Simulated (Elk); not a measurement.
**CuAu: Fourier components of the all-electron density**

```
Cu Au
1.0
     2.85070    0.00000    0.00000
     0.00000    2.85070    0.00000
     0.00000    0.00000    3.58161
Cu Au
1 1
Direct
  0.50000 0.50000 0.50000
  0.00000 0.00000 0.00000
```

Atoms are numbered in the order listed.

Conventional cell: a = 2.851 Å, b = 2.851 Å, c = 3.582 Å, α = 90.00°, β = 90.00°, γ = 90.00°. Around Cu (atom 1) lie 8 Au at 2.70 Å and 4 Cu at 2.85 Å. Au (atom 2) has 8 Cu at 2.70 Å and 4 Au at 2.85 Å as nearest neighbours.

The cell is the one relaxed in the Materials Project (mp-522), not relaxed further here; entries there can be hypothetical.

Spin–orbit coupling is left out, though it moves levels of the heavy atoms by tenths of an eV or more.

These are results of Elk 11.2.3 with local patches, DFT, PBE, all-electron APW+lo, Dirac cores, scalar-relativistic bands, not measurements.

The runs use a Γ-centred 12×12×9 k mesh, Fermi–Dirac smearing of 0.0816 eV, R·Kmax = 8 on the mean sphere radius, lmax = 10, no spin polarisation; no run of a second program bears this one out, and levels, gaps and moments can depend on Elk's basis and start.

|F| is in electrons for the cell listed above (2 atoms), for atoms at rest (no thermal factor, no anomalous dispersion); h k l refer to that cell's reciprocal vectors, one member of each set of equal d and |F|.

```tsv
h k l	count	d (Å)	sin θ/λ (1/Å)	F modulus (e)
0 0 1	2	3.5816	0.140	46.44
1 0 0	4	2.8507	0.175	44.89
0 1 1	8	2.2304	0.224	87.39
1 1 0	4	2.0158	0.248	84.63
0 0 2	2	1.7908	0.279	81.14
1 1 -1	8	1.7566	0.285	40.24
0 1 -2	8	1.5164	0.330	38.54
0 2 0	4	1.4254	0.351	73.75
1 1 2	8	1.3388	0.373	?
2 0 1	8	1.3243	0.378	36.89
2 1 0	8	1.2749	0.392	36.42
2 1 1	16	1.2011	0.416	67.61
0 0 3	2	1.1939	0.419	35.57
2 0 -2	8	1.1152	0.448	64.83
0 1 3	8	1.1012	0.454	?
2 1 -2	16	1.0386	0.481	33.74
1 1 -3	8	1.0272	0.487	33.59
2 2 0	4	1.0079	0.496	61.02
2 2 1	8	0.9702	0.515	32.82
3 0 0	4	0.9502	0.526	?
0 3 1	8	0.9185	0.544	57.44
2 0 3	8	0.9152	0.546	31.99
1 3 0	8	0.9015	0.555	56.74
0 0 4	2	0.8954	0.558	56.52
2 2 -2	8	0.8783	0.569	55.74
3 1 1	16	0.8742	0.572	31.33
1 2 -3	16	0.8714	0.574	55.43
0 1 4	8	0.8543	0.585	31.01
0 3 -2	8	0.8394	0.596	30.73
1 1 -4	8	0.8183	0.611	53.08
```

Question: Fill in the row 1 1 2.

Answer: |F| = 71.55 e.

Question: Fill in the row 3 0 0.

Answer: |F| = 32.51 e.

Question: Fill in the row 0 1 3.

Answer: |F| = 64.36 e.

Question: What is F(000)?

Answer: The number of electrons in the cell, 108.

Time and hardware: the Elk run behind this (2 atoms in its input) took 3.3 min of wall time on one thread of Arm Neoverse N1. Command: `OMP_NUM_THREADS=1 elk`. The host was shared with other jobs, which can slow a run.
